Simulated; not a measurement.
Molecular dynamics on a 2×2×1 supercell (16 atoms) of ZnCdS2 (P-4m2), relaxed with r2SCAN. Forces come from PBEsol in a plane-wave code: a Nosé-Hoover thermostat at fixed volume, 450 K, steps of 1.5 fs. Classical nuclei, no spin polarisation; a few dozen steps show the first response, not equilibrium.

```yaml
crystal:
  lattice:
    - [7.9141757452, 0.0, 0.0]
    - [0.0, 7.9141757452, 0.0]
    - [0.0, 0.0, 5.7008858473]
  atoms:
    - { symbol: Zn, position: [0.0, 0.0, 0.5] }
    - { symbol: Cd, position: [0.25, 0.25, 0.0] }
    - { symbol: S, position: [0.25, 0.0, 0.275963294] }
    - { symbol: S, position: [0.0, 0.25, 0.724036706] }
    - { symbol: Zn, position: [0.0, 0.5, 0.5] }
    - { symbol: Cd, position: [0.25, 0.75, 0.0] }
    - { symbol: S, position: [0.25, 0.5, 0.275963294] }
    - { symbol: S, position: [0.0, 0.75, 0.724036706] }
    - { symbol: Zn, position: [0.5, 0.0, 0.5] }
    - { symbol: Cd, position: [0.75, 0.25, 0.0] }
    - { symbol: S, position: [0.75, 0.0, 0.275963294] }
    - { symbol: S, position: [0.5, 0.25, 0.724036706] }
    - { symbol: Zn, position: [0.5, 0.5, 0.5] }
    - { symbol: Cd, position: [0.75, 0.75, 0.0] }
    - { symbol: S, position: [0.75, 0.5, 0.275963294] }
    - { symbol: S, position: [0.5, 0.75, 0.724036706] }
kpoints:
  mp_grid: { grid: [2, 2, 2] }
hamiltonian:
  xc: pbesol
scf:
  occupations: { method: fermi_dirac, width: 0.039 }
md:
  ensemble: nvt_nose_hoover
  temperature: 450
  timestep: 1.5
  n_steps: 20
  initial_velocities: maxwell_boltzmann
  seed: 5093
```

Command: `dft run input.yaml --threads 4 --pin off --max-ram 4608MiB --backend cpu --events-out ev --progress --plain --runs-dir out`.

Question: What wall time did it need on 4 threads of Arm Neoverse N1, with other jobs on the host, load about 0.8 per core, and how much host memory at the peak?

Answer: About 110 s, with a peak of 1.3 GiB.

| step | t (fs) | T (K) | free energy F from step 0 (meV/atom) | kinetic energy (meV/atom) | largest force (eV/Å) |
| --- | --- | --- | --- | --- | --- |
| 0 | 0 | 450 | 0.0 | 54.5 | 0.04 |
| 1 | 1.5 | 449 | 0.2 | 54.4 | 0.10 |
| 2 | 3 | 444 | 0.7 | 53.8 | 0.21 |
| 3 | 4.5 | 436 | 1.7 | 52.8 | 0.32 |
| 4 | 6 | 425 | 3.0 | 51.5 | 0.43 |
| 5 | 7.5 | 411 | 4.7 | 49.8 | 0.53 |
| 6 | 9 | 395 | 6.7 | 47.9 | 0.64 |
| 7 | 10.5 | 377 | 8.9 | 45.7 | 0.75 |
| 8 | 12 | 357 | 11.3 | 43.2 | 0.85 |
| 9 | 13.5 | 336 | 13.9 | 40.7 | 0.95 |
| 10 | 15 | 314 | 16.5 | 38.1 | 1.04 |
| 11 | 16.5 | 292 | 19.2 | 35.4 | 1.13 |
| 12 | 18 | 271 | 21.9 | 32.8 | 1.21 |
| 13 | 19.5 | 250 | 24.4 | 30.3 | 1.28 |
| 14 | 21 | 230 | 26.8 | 27.9 | 1.35 |
| 15 | 22.5 | 213 | 29.0 | 25.8 | 1.40 |
| 16 | 24 | 197 | 31.0 | 23.8 | 1.44 |
| 17 | 25.5 | 183 | 32.7 | 22.2 | 1.47 |
| 18 | 27 | 172 | 34.0 | 20.9 | 1.48 |
| 19 | 28.5 | 164 | 35.1 | 19.8 | 1.49 |
| 20 | 30 | 158 | 35.8 | 19.2 | 1.47 |

The temperature goes from 450 K to 158 K in 30 fs. The thermostat hasn't had time to restore it. The atoms start on their lattice sites with kinetic energy alone, so much of it first passes into potential energy. By the last step the atoms have moved 0.11 Å in the root mean square, the drift of the whole cell taken out, 0.24 Å at most.

Positions (Å) and forces (eV/Å) at step 20:
```
Zn   0.024   0.163   2.773    -0.211  -0.645   0.399
Cd   2.020   1.924   0.032     0.530   0.386   0.092
S    1.932  -0.007   1.555     0.790  -0.107   0.126
S    0.056   1.846   4.317    -0.469   0.783  -1.030
Zn   0.011   3.927   2.867     0.118  -0.152   0.336
Cd   1.896   5.921  -0.049     0.885   0.344   0.198
S    1.936   4.033   1.514     0.309  -0.795   0.307
S    0.106   5.896   4.120    -1.304   0.330  -0.604
Zn   4.011   0.076   2.828    -0.255  -0.308   0.017
Cd   5.888   1.944   0.023     0.253   0.369   0.221
S    5.961  -0.033   1.526    -0.082   0.322   0.396
S    4.037   2.042   4.096    -0.533  -0.172   0.063
Zn   3.856   3.983   2.845     0.393   0.302  -0.198
Cd   5.950   5.900   0.049     0.177   0.049  -0.903
S    6.014   4.004   1.573    -0.600  -0.790   0.253
S    3.986   5.971   4.092    -0.002   0.084   0.327
```
